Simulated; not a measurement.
# Straining BePd

Level of theory: DFT PBE, scalar-relativistic, plane waves, PAW. Settings: 420 eV cutoff, 14×14×14 k-mesh, Gaussian smearing of 0.10 eV, no spin polarisation.

The relaxed crystal:

```xyz
2
Lattice="2.8288 0.0000 0.0000 0.0000 2.8288 0.0000 0.0000 0.0000 2.8288" Properties=species:S:1:pos:R:3 pbc="T T T"
Be    0.0000    0.0000    0.0000
Pd    1.4144    1.4144    1.4144
```

Deformation: biaxial strain in the a-b plane, with the length and tilt of c and the atoms relaxed, all within the symmetry that the strain leaves. Energies are extrapolated to zero smearing. Stress is positive in compression, on the Cartesian axes of the cell above.

Strains computed: -3.0, -2.0, -1.0, +1.0, +2.0, +3.0 %.

Task: At which strain does the energy stand 0.6 meV/atom over the relaxed crystal with σxx = -1.70, σyy = -1.70, σzz = -0.02 GPa?

Result: +1.0 %.

Wall time of the runs with 2 atoms in the input, where recorded: PBE single point, 2.7 s; PBE cell relaxation (6 runs), 22 to 28 s each. They ran on one thread (processor not recorded). Each time covers all that its run computed. The program was a development build.
